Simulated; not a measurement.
## BiO: the effect of functional

Crystal: BiO.

```
Bi O
1.0
     2.01314    1.16229    3.14301
    -2.01314    1.16229    3.14301
     0.00000   -2.32458    3.14301
Bi O
1 1
Direct
  0.00727 0.00727 0.00727
  0.26773 0.26773 0.26773
```

The cell comes from a database or a generator and needn't be the stable form of this composition.

The cell isn't the ideal one: volume scaled by 1.02.

Alike in all runs:

| Quantity | Value |
| --- | --- |
| Program | unnamed code |
| Task | single point |
| Potentials or basis | built-in PAW |
| k mesh | 8 × 8 × 8 |
| Occupations | fermi-dirac, width 0.05 eV |
| Spin | no spin polarisation |

```csv
functional,cutoff,pressure (GPa),largest force (eV/Å)
LDA,420 eV (not typed: the program's choice for these potentials),-6.4,0.05
PBEsol,420 eV (not typed: the program's choice for these potentials),?,?
r2SCAN,500 eV (not typed: the program's choice for these potentials),-3.4,0.01
```

Question: What does the run with functional PBEsol give?

Answer: Pressure -4.3 GPa; largest force 0.04 eV/Å.

Caveats: an odd number of electrons without spin polarisation forces a metal; a magnetic or distorted state may lie lower; the PAW data sets come from PBE, with cores solved anew for the run's functional, which leaves a small shift of forces and pressure.

Runs at the PBE level aren't shown here.

Wall-clock times with 2 atoms in the input: LDA single point, 3.4 s; PBEsol single point, 3.7 s; r2SCAN single point, 8.2 s. They ran on 2 threads of Intel Xeon at 2.5 GHz (Skylake/Cascade Lake). The times give a sense of scale, and aren't a controlled comparison. The hosts were shared, so the times are rough. The program was a development build.
